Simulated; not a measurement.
Debugging an all-electron equation of state of SbAs, space group R3m (the Python package of the program (0.2.0)).

`eos_lapw.py`:
```python
'''E(V) of SbAs on LAPW.'''

import logging
import sys

import dft as az
from ase.eos import EquationOfState
from ase.units import GPa
import numpy as np

logging.basicConfig(stream=sys.stdout, format='%(levelname)s:%(name)s:%(message)s')
log = logging.getLogger('run')
log.setLevel(logging.INFO)

vectors0 = np.array([
    [2.032714, 1.173588, 3.716594],
    [-2.032714, 1.173588, 3.716594],
    [0.0, -2.347176, 3.716594],
])
sites = [
    ('Sb', (0.229098, 0.229098, 0.229098)),
    ('As', (0.7709, 0.7709, 0.7709)),
]


def build(cell):
    crystal = az.Crystal(lattice=az.Lattice.of(cell))
    for symbol, position in sites:
        crystal = crystal.atom(symbol, position)
    return crystal

volumes, energies = [], []
for scale in np.linspace(0.94, 1.06, 5):
    cell = vectors0 * scale ** (1 / 3)
    job = (
        build(cell).calculation()
        .functional('pbesol')
        .occupations(az.OccupationsMethod.FIXED)
        .kpoints(6, 6, 6)
        .pseudopotentials('all_electron', lapw=True, basis_error=0.0005)
    )
    data = job.run().report
    volumes.append(abs(np.linalg.det(cell)) / len(sites))
    energies.append(data['free_energy_ev'] / len(sites))
    log.info(f'{scale:.3f} {volumes[-1]:9.4f} A^3/atom {energies[-1]:16.5f} eV/atom  (estimated basis error {1000 * data["lapw_basis_errors"]["total_ev_per_atom"]:.2f} meV/atom)')
v0, e0, bulk = EquationOfState(volumes, energies, eos='birchmurnaghan').fit()
log.info(f'V0 = {v0:.4f} A^3/atom, B0 = {bulk / GPa:.1f} GPa')
```

Output of `python eos_lapw.py`:
```text
RunWarning: iter 1: σ=0 fill of 23 bands saw a band overlap (occupied 12.5454 eV > unoccupied 12.3672 eV) — on an unconverged iterate often a transient of an unconverged empty band; one that stands at the close is told there (band_overlap_at_count); if the run fails to converge, the spectrum is likely genuinely [...]
RunWarning: the bands overlap at the fill by count (23 filled at each k-point of a channel): the highest filled level, 12.663010 eV at k-index 14, stands 0.2267 eV over the lowest empty one, 12.436355 eV at k-index 3, so that a fill of the lowest levels lies lower and no gap is reported. A metal, or a carrier in a [...]
INFO:run:0.940   25.0027 A^3/atom    -118886.33088 eV/atom  (estimated basis error 0.21 meV/atom)
INFO:run:0.970   25.8006 A^3/atom    -118886.33751 eV/atom  (estimated basis error 0.21 meV/atom)
INFO:run:1.000   26.5986 A^3/atom    -118886.33354 eV/atom  (estimated basis error 0.21 meV/atom)
INFO:run:1.030   27.3965 A^3/atom    -118886.32066 eV/atom  (estimated basis error 0.21 meV/atom)
INFO:run:1.060   28.1945 A^3/atom    -118886.30021 eV/atom  (estimated basis error 0.21 meV/atom)
INFO:run:V0 = 25.8789 A^3/atom, B0 = 67.2 GPa
```
(Warnings from the package without file and line, shortened, repeats left out.)

No error stopped it. What is wrong with the input all the same?

The fault: fixed occupations, though the bands overlap at this level of theory. Mended:

```diff
--- before
+++ after
@@ -37,3 +37,3 @@
         .functional('pbesol')
-        .occupations(az.OccupationsMethod.FIXED)
+        .occupations('fermi_dirac', width=0.05)
         .kpoints(6, 6, 6)
```

The mended script runs so:

```console
$ python eos_lapw.py
INFO:run:0.940   25.0027 A^3/atom    -118886.33497 eV/atom  (estimated basis error 0.22 meV/atom)
INFO:run:0.970   25.8006 A^3/atom    -118886.34085 eV/atom  (estimated basis error 0.22 meV/atom)
INFO:run:1.000   26.5986 A^3/atom    -118886.33632 eV/atom  (estimated basis error 0.21 meV/atom)
INFO:run:1.030   27.3965 A^3/atom    -118886.32300 eV/atom  (estimated basis error 0.21 meV/atom)
INFO:run:1.060   28.1945 A^3/atom    -118886.30222 eV/atom  (estimated basis error 0.21 meV/atom)
INFO:run:V0 = 25.8306 A^3/atom, B0 = 67.1 GPa
```

All-electron totals depend on functional, relativistic treatment and basis; only differences at equal settings carry meaning. Shape and fractional positions are held along the curve, so the bulk modulus is an upper value where they are free to relax. For a metal this k-point mesh is coarse: on a finer one energies can move by several to tens of meV an atom and pressures by half a GPa or more, differences at one mesh by less. The structure comes from a database of computed cells and needn't be a stable or known phase. Finished in 89 s on 1 thread of Arm Neoverse V1 (shared host), peak memory 0.4 GiB.
